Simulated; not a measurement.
## Fixed-spin-moment curve of Zr (P63/mmc)

```
Zr
1.0
     3.23200    0.00000    0.00000
    -1.61600    2.79899    0.00000
     0.00000    0.00000    5.14700
Zr
2
Direct
  0.33333 0.66667 0.25000
  0.66667 0.33333 0.75000
```

Geometry: a structure as deposited in COD; nothing is relaxed.

Functional, mesh and filling: r²SCAN, 12×12×7 k mesh, Fermi–Dirac smearing of 0.03 eV. PAW means the program on its default frozen-core files; LAPW is all-electron LAPW. Site moments are integrated in spheres about the atoms, whose radii differ between the methods. Start moments of the first PAW run (μB): Zr1 1, Zr2 1.

Each run fixes M = N↑ − N↓ with two Fermi levels; the holding field B = (E_F↑ − E_F↓)/2μB is the slope of the free energy against M over μB. Energies count from each method's free run. The held moment starts spread evenly over Zr1, Zr2.

The free PAW run: The moments died out: the run ends unmagnetised.

```json
{"M (μB/cell)": "0.00", "ΔF PAW (meV/cell)": "0.0", "ΔF LAPW (meV/cell)": "0.0", "B, PAW (T)": "–", "largest site moment, PAW (μB)": "0.00", "pressure, PAW (GPa)": "1.0"}
{"M (μB/cell)": "0.40", "ΔF PAW (meV/cell)": "+29.2", "ΔF LAPW (meV/cell)": "–", "B, PAW (T)": "?", "largest site moment, PAW (μB)": "0.13", "pressure, PAW (GPa)": "0.9"}
{"M (μB/cell)": "0.80", "ΔF PAW (meV/cell)": "+122.3", "ΔF LAPW (meV/cell)": "+122.1", "B, PAW (T)": "+4611", "largest site moment, PAW (μB)": "0.27", "pressure, PAW (GPa)": "1.3"}
{"M (μB/cell)": "1.20", "ΔF PAW (meV/cell)": "+239.5", "ΔF LAPW (meV/cell)": "–", "B, PAW (T)": "+5510", "largest site moment, PAW (μB)": "0.40", "pressure, PAW (GPa)": "1.7"}
{"M (μB/cell)": "1.80", "ΔF PAW (meV/cell)": "+446.0", "ΔF LAPW (meV/cell)": "+445.3", "B, PAW (T)": "+6316", "largest site moment, PAW (μB)": "0.60", "pressure, PAW (GPa)": "2.6"}
{"M (μB/cell)": "2.40", "ΔF PAW (meV/cell)": "+675.3", "ΔF LAPW (meV/cell)": "+674.3", "B, PAW (T)": "+6955", "largest site moment, PAW (μB)": "0.80", "pressure, PAW (GPa)": "4.0"}
{"M (μB/cell)": "3.20", "ΔF PAW (meV/cell)": "+1032.1", "ΔF LAPW (meV/cell)": "+1030.7", "B, PAW (T)": "+8521", "largest site moment, PAW (μB)": "1.07", "pressure, PAW (GPa)": "?"}
```

Task: Give the missing entry: row "3.20", column "pressure, PAW (GPa)".

Result: 6.6.

Task: What belongs in the row "0.40", column "B, PAW (T)"?

Result: +2868.

Task: Check μB·B = dF/dM between M = 0.40 and 0.80 μB with the PAW numbers.

Result: ΔF/ΔM = +93.1 meV / 0.40 = +232.7 meV per μB, which is +4020 T with μB = 0.05788 meV/T. The mean of the two holding fields is +3740 T. The slope equals the mean of B over the step, so the two agree where B(M) is nearly straight between its ends, and here they lie within a tenth of each other.

Separate runs put a uniform field on the spins (g = 2):

```csv
field (T),M PAW (μB/cell),M LAPW (μB/cell)
200,0.063,0.063
1000,0.185,0.185
3000,0.416,0.416
```

The PAW files were made with PBE; the program remakes their cores once for the run's functional and then keeps them frozen. The runs typed with the search for lower states off end where their start leads. The magnetic state is the one that this cell and start allow. It needn't be the compound's measured order, which may need a larger cell or be absent.

Cost: 21 timed runs behind this (inputs of 2 atoms) needed 7.2 to 64 s of wall time each (median 24 s), on one thread of Arm Neoverse V2. Launch command: `dft run input.yaml --threads 1 --pin off --max-ram 3072MiB --backend cpu --events-out ev --progress --plain --runs-dir out`. The hosts were shared, so the times are rough. The program was a development build.
